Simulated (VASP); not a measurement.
Crystal: NiO2.

```
Ni O
1.0
     2.43770   -1.40705    0.00000
     2.43770    1.40705    0.00000
    -1.60732    0.00000    4.52531
Ni O
1 2
Direct
  0.00000 0.00000 0.00000
  0.73800 0.73800 0.23100
  0.26200 0.26200 0.76900
```

```yaml
Program: VASP 6.6.1
Task: relaxation of cell and atoms
Functional: PBE
Potentials_or_basis: VASP PAW PBE potentials, release 64 (Ni, O)
Cutoff: 520 eV
k_mesh: 11 × 11 × 6
Occupations: gaussian, width 0.1 eV
Spin: collinear spin, ferromagnetic start
Starting_moments: "[1.0, 0.0, 0.0] μB"
```

At the start: pressure -9.3 GPa; volume 10.35 Å³/atom.

Where does the relaxation end?

Over 15 steps the energy falls by 64.9 meV/atom and the volume is 11.12 Å³/atom (+7.5 %); space group C2/m (No. 12, to 0.05 Å); moment 0.00 μB per cell.

The path:
```tsv
step	energy change (eV)	largest force (eV/Å)	pressure (GPa)	volume (Å³)
1	0.0000	1.6855	-9.28	31.04
2	-0.0475	0.9318	18.17	28.42
3	-0.1345	0.3709	4.20	29.54
4	-0.1650	0.2163	0.95	30.32
5	-0.1667	0.1980	0.13	30.55
6	-0.1718	0.0504	0.65	30.73
7	-0.1722	0.0833	0.81	30.79
8	-0.1775	0.0733	0.35	31.12
9	-0.1880	0.1022	-0.86	32.11
10	-0.1892	0.2297	-2.50	34.10
11	-0.1920	0.1575	-1.91	33.21
12	-0.1946	0.0394	-0.32	33.28
13	-0.1947	0.0179	0.14	33.30
14	-0.1948	0.0081	0.08	33.32
15	-0.1948	0.0069	-0.07	33.36
```

Final structure:
```yaml
crystal:
  lattice:
    - [2.44795, -1.41259, 0.01017]
    - [2.44795, 1.41259, 0.01017]
    - [-1.59696, 0.00000, 4.81703]
  atoms:
    - { symbol: Ni, position: [0.00000, 0.00000, 0.00000] }
    - { symbol: O, position: [0.72954, 0.72954, 0.19539] }
    - { symbol: O, position: [0.27046, 0.27046, 0.80461] }
```

The PBE cell relaxation behind this (3 atoms in its input) took 17 min of wall time on one MPI rank of AMD EPYC 9R45 (Zen 5). Command: `mpirun -np 1 vasp_std > vasp.out`. The host was shared, so the time is rough.
